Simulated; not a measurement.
Input of a run:

The input input.yaml:

```yaml
crystal:
  lattice:
    - [3.11012508, 0.0, 0.0]
    - [0.0, 3.11012508, 0.0]
    - [0.0, 0.0, 3.11012508]
  atoms:
    - { symbol: Pd, position: [0.5, 0.5, 0.5] }
    - { symbol: Mn, position: [0.0, 0.0, 0.0], spin: 4.0 }
hamiltonian:
  xc: pbesol
  pseudopotentials: { kind: paw }
  dispersion: d4
magnetization:
  spin_polarized: true
kpoints:
  mp_grid: { grid: [9, 9, 9] }
scf:
  occupations: { method: fermi_dirac, width: 0.05 }
output:
  forces: true
  stress: true
  eigenvalues: true
relax:
  f_tol: 0.01
  max_steps: 40
  cell: { stress_tol: 0.05 }
```

Potentials or basis: built-in PAW.

The run is started by

```console
$ dft run input.yaml --threads 2 --pin off --max-ram 5632MiB --backend cpu --events-out ev --progress --plain --runs-dir out
```

Task: What does it give for the relaxed volume?

Result: 14.20 Å³/atom.

Task: Predict the net moment.

Result: 4.31 μB per cell.

Final structure:
```
CELL_PARAMETERS angstrom
3.05106 0.00000 0.00000
0.00000 3.05106 0.00000
0.00000 0.00000 3.05106
ATOMIC_POSITIONS crystal
Pd 0.50000 0.50000 0.50000
Mn 0.00000 0.00000 0.00000
```

Caveat: pairwise dispersion overbinds metals, which lowers pressure and volume; the PAW data sets come from PBE, with cores solved anew for the run's functional, which leaves a small shift of forces and pressure.

The PBEsol+D4 cell relaxation behind this (2 atoms in its input) took 9.5 s on 2 threads of Arm Neoverse V2, with a peak memory of 0.33 GiB. The host was shared with other jobs. The program was a development build.
